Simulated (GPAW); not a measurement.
## TiAs: single point with PBE

TiAs:

```xyz
4
Lattice="3.6802 0.0000 0.0000 -1.8401 3.1871 0.0000 0.0000 0.0000 6.0237" Properties=species:S:1:pos:R:3 pbc="T T T"
As    0.0000    2.1248    1.5059
As    1.8401    1.0624    4.5178
Ti    0.0000    0.0000    0.0000
Ti    0.0000    0.0000    3.0118
```

The cell is a database's computed one.

* Program: GPAW 26.7.0
* Task: single point
* Functional: PBE
* Potentials or basis: GPAW PAW data sets (gpaw-data 1.2.1)
* Cutoff: 600 eV
* Basis: pw
* k mesh: 8 × 8 × 5
* Occupations: fermi-dirac, width 0.05 eV
* Spin: no spin polarisation
* Maxiter: 150

```yaml
Pressure: 1.1 GPa
Band_gap_on_the_k_mesh: none (metal or under the smearing width)
```

Stress tensor (GPa, compression positive):
```
0.47 0.00 0.00
0.00 0.47 0.00
0.00 0.00 2.35
```

Levels at points of the mesh, in eV from the Fermi level:
```csv
k point,band 14,band 15,band 16,band 17,band 18,band 19,band 20,band 21
"(0.00, 0.00, 0.00)",-1.37,-0.22,-0.22,-0.08,-0.08,0.76,0.80,0.80
"(0.50, 0.50, 0.00)",-3.06,-2.92,-1.54,-1.45,0.57,1.02,1.07,1.30
```

Run time: 75 s on 1 thread of Arm Neoverse V1, with other jobs on the host, peak memory 0.22 GiB.
